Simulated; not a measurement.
Sensitivity of the gradients in BN with Mn replacing B to the input

Cell: a supercell of BN (space group P6_3/mmc) built from a COD entry, with the ions relaxed around the defect (PBE).

Space group P3m1 (No. 156); a = 7.4947, c = 6.6357 Å, γ = 120.00°.

```csv
site,Wyckoff,site symmetry,x,y,z
Mn,1a,3m.,0.0000,0.0000,0.4110
B2,6e,1,0.0007,0.3356,0.2376
B6,1b,3m.,0.3333,0.6667,0.2179
B8,1c,3m.,0.6667,0.3333,0.2393
B10,3d,.m.,0.1127,0.8873,0.7550
B12,3d,.m.,0.1114,0.5557,0.7534
B14,3d,.m.,0.4449,0.2225,0.7551
N19,1a,3m.,0.0000,0.0000,0.7446
N20,6e,1,0.9999,0.3335,0.7549
N24,1b,3m.,0.3333,0.6667,0.7488
N26,1c,3m.,0.6667,0.3333,0.7538
N28,3d,.m.,0.1191,0.8809,0.2600
N30,3d,.m.,0.1113,0.5557,0.2178
N32,3d,.m.,0.4449,0.2225,0.2414
```

One atom of each set is listed.

Reference run. Computed with an electronic-structure code: DFT, PBE, plane waves and PAW, scalar-relativistic, collinear spin, 420 eV cutoff, Γ-centred 3×3×3 k-points, Fermi–Dirac smearing 0.01 eV. Start moments as typed (μB): 4 on each Mn, none on the rest.

Task: The input is changed as follows: `kpoints.mp_grid.grid`: [3, 3, 3] → [2, 2, 2]. What happens to V_zz (10²¹ V/m²) and η?

Result: 

| site | V_zz reference | η reference | V_zz changed | η changed |
| --- | --- | --- | --- | --- |
| Mn | -2.95 | 0.00 | -3.04 | 0.00 |
| B2 | 2.79 | 0.08 | 2.78 | 0.08 |
| B8 | 2.79 | 0.00 | 2.79 | 0.00 |
| B12 | 2.82 | 0.02 | 2.82 | 0.02 |
| B14 | 2.83 | 0.03 | 2.83 | 0.03 |
| N19 | 0.60 | 0.00 | 0.61 | 0.00 |
| N20 | -0.35 | 0.41 | -0.34 | 0.42 |
| N24 | -0.41 | 0.00 | -0.39 | 0.00 |
| N26 | -0.36 | 0.00 | -0.35 | 0.00 |
| N28 | -1.27 | 0.64 | -1.27 | 0.63 |
| N30 | 0.44 | 0.35 | 0.43 | 0.37 |
| N32 | -0.50 | 0.72 | -0.50 | 0.72 |

The largest change of V_zz is on Mn, from -2.95 to -3.04. In per cent, |V_zz| changes by +3 on Mn, 0 on B (all sites that start above 2). The table leaves out 2 of the 14 sites, with |V_zz| up to 2.78; their tensors move by 0.01 at most along any direction. The statements above cover all sites. In the changed run the k-mesh is coarser than the standard one, yet the gradients stay close to the reference.

On the reference run: The defect repeats with the cell of 36 atoms, so it feels its images: sites between two images don't show the values beside a lone defect, and zeros or small values of η there can come from the images' arrangement. B and N carry a gradient in the pure host already, so the values there aren't the defect's effect alone. The centre was started off its lattice site, so that it could distort. The defect cell has no gap above 0.1 eV on its mesh, so the values can hang on the smearing and the k-mesh. The cell keeps the host's lattice, where the PBE pressure is 9 GPa.

Of two timed runs behind this (inputs of 36 atoms), the shorter took 12 s of wall time and the longer 2 min, on 4 threads of Intel Xeon Platinum 8375C (Ice Lake) or Intel Xeon Platinum 8488C (Sapphire Rapids). Launch command: `dft run input.yaml --threads 4 --pin off --max-ram 8192MiB --backend cpu --events-out ev --progress --plain --runs-dir out`. The machines were shared, so the times are rough. The program was a development build.
